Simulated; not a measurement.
Ti3Hg: frozen-core PAW against all-electron methods

```yaml
crystal:
  lattice:
    - [4.16540, 0.00000, 0.00000]
    - [0.00000, 4.16540, 0.00000]
    - [0.00000, 0.00000, 4.16540]
  atoms:
    - { symbol: Ti, position: [0.00000, 0.50000, 0.50000] }
    - { symbol: Ti, position: [0.50000, 0.00000, 0.50000] }
    - { symbol: Ti, position: [0.50000, 0.50000, 0.00000] }
    - { symbol: Hg, position: [0.00000, 0.00000, 0.00000] }
```

Atom numbers follow the list: Ti1, Ti2, Ti3, Hg4.

The cell is COD entry 1522698, as deposited and not checked against the literature; nothing was relaxed.

No spin–orbit coupling, which matters for the heavy atoms here.

Methods: DFT, PBE, PAW with the program's default frozen-core files, scalar-relativistic; DFT, PBE, all-electron PAW with datasets made for the crystal, scalar-relativistic; DFT, PBE, all-electron LAPW, scalar-relativistic.

For PAW: a Γ-centred 9×9×9 k mesh, Fermi–Dirac smearing of 0.03 eV, cutoff 420 eV, no spin polarisation. The crystal-made all-electron datasets (AE datasets) take a cutoff of 260 eV at this cell. LAPW targets a basis error of 0.5 meV/atom. The runs share mesh, smearing and spin set-up. Plane-wave (PAW) pressures include the program's estimate of the Pulay term.

Stress and pressure are positive in compression.

Spin–orbit coupling is left out, which moves gradients at and beside heavy atoms by some per cent and at worst by a factor of two.

In a metal, gradients converge slowly with the k mesh: the values move by tens of per cent from one mesh to another, at times in sign, so only the comparison on one mesh counts.

Levels count from the Fermi level.

```
                             quantity     PAW  AE datasets    LAPW
                       pressure (GPa)   -2.25        -2.26   -2.26
       highest filled level at R (eV)  -0.626       -0.626  -0.626
         lowest empty level at R (eV)   0.605        0.604   0.604
       highest filled level at M (eV)  -0.150       -0.150  -0.150
         lowest empty level at M (eV)   0.928        0.927   0.927
       highest filled level at X (eV)  -0.587       -0.588  -0.588
         lowest empty level at X (eV)   0.584        0.584   0.584
field gradient Vzz at Ti1 (10²¹ V/m²)       ?            ?       –
```

(1) Fill in "PAW" for the row "field gradient Vzz at Ti1 (10²¹ V/m²)".

(2) What belongs in the row "field gradient Vzz at Ti1 (10²¹ V/m²)", column "AE datasets"?

Results:

(1) -1.87.

(2) -1.93.

Timing: 3 timed runs behind this (inputs of 4 atoms) needed 23 to 32 s of wall time each, on one thread (processor not recorded). The program was a development build.
